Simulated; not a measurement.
Run this with the program through its Python package and show what comes out.

`fe3ge_convert.py`
```python
# -*- coding: utf-8 -*-
"""Write the input file for Fe3Ge without running it."""

from dataclasses import dataclass
import logging
import sys

import dft as az
from pymatgen.core import Lattice, Structure
from pymatgen.io.ase import AseAtomsAdaptor

logging.basicConfig(stream=sys.stdout, format="%(name)s: %(message)s")
log = logging.getLogger("run")
log.setLevel(logging.INFO)


@dataclass
class Options:
    functional: str = "PBEsol"
    kmesh: tuple[int, ...] = (6, 6, 6)
    occupations: str = "Marzari-Vanderbilt"
    width_ev: float = 0.1
    fmax: float = 0.005


cfg = Options()


def main():
    pmg_structure = Structure(
        Lattice([(3.660501, 0.0, 0.0), (0.0, 3.660501, 0.0), (0.0, 0.0, 3.660501)]),
        ["Fe", "Fe", "Fe", "Ge"],
        [
            (0.0, 0.5, 0.5),
            (0.5, 0.5, 0.0),
            (0.5, 0.0, 0.5),
            (0.0, 0.0, 0.0),
        ],
    )
    system = az.Crystal.from_ase(AseAtomsAdaptor.get_atoms(pmg_structure)).moments(Fe=3.5)

    model = (
        system.calculation()
        .functional(cfg.functional)
        .pseudopotentials("paw")
        .kpoints(*cfg.kmesh)
        .occupations(cfg.occupations, width=cfg.width_ev)
        .spin("collinear")
        .relax(force_tolerance=cfg.fmax)
    )
    print(model.to_yaml(atoms="all"))


if __name__ == "__main__":
    main()
```

Running `python fe3ge_convert.py` prints:
```text
crystal:
  lattice:
    - [3.660501, 0.0, 0.0]
    - [0.0, 3.660501, 0.0]
    - [0.0, 0.0, 3.660501]
  atoms:
    - { symbol: Fe, position: [0.0, 0.5, 0.5] }
    - { symbol: Fe, position: [0.5, 0.5, 0.0] }
    - { symbol: Fe, position: [0.5, 0.0, 0.5] }
    - { symbol: Ge, position: [0.0, 0.0, 0.0] }
kpoints:
  mp_grid:
    grid: [6, 6, 6]
hamiltonian:
  xc: pbesol
  pseudopotentials:
    kind: paw
magnetization:
  spin_polarized: true
  per_species:
    Fe: 3.5
scf:
  occupations:
    method: cold
    width: 0.1
relax:
  f_tol: 0.005
```

The input is only written out: it wasn't run, and its settings aren't tested. The structure comes from a database and needn't be a stable phase.

(A comment or docstring line of the script was reworded after the run, the code is as it ran.)

Run time: the run behind this (4 atoms in its input) needed 0.8 s on one thread of Arm Neoverse V1. The host was shared, and the program was a development build.
